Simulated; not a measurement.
Input and command of a plane-wave DFT calculation:

```yaml
crystal:
  lattice:
    - [3.3114804021, 0.0, 0.0]
    - [0.0, 3.3114804021, 0.0]
    - [0.0, 0.0, 3.3114804021]
  atoms:
    - { symbol: Ca, position: [0.5, 0.5, 0.5] }
    - { symbol: Pd, position: [0.0, 0.0, 0.0] }
basis:
  ecutwfc: 420
kpoints:
  mp_grid: { grid: [6, 6, 6] }
hamiltonian:
  xc: pbesol
scf:
  occupations: { method: gaussian, width: 0.1 }
output:
  forces: true
  stress: true
  eigenvalues: true
relax:
  adjacent_minimum: "off"
  f_tol: 0.05
  max_steps: 60
  cell: { stress_tol: 0.5 }
```

```bash
dft run input.yaml --threads 1 --pin off --max-ram 2560MiB --backend cpu --events-out ev --progress --plain --runs-dir out
```

Processor: Arm Neoverse V1, 1 thread, on a host shared with other jobs.

**Question.** How long does it run, and how much memory does it take?

**Answer.** About 3.3 s on 1 thread of Arm Neoverse V1, on a shared host, peak memory 0.28 GiB. It solves 18 bands at 20 k points (the mesh reduced by symmetry) with about 799 plane waves (on the last cell), in 20 SCF iterations over 3 ionic steps.
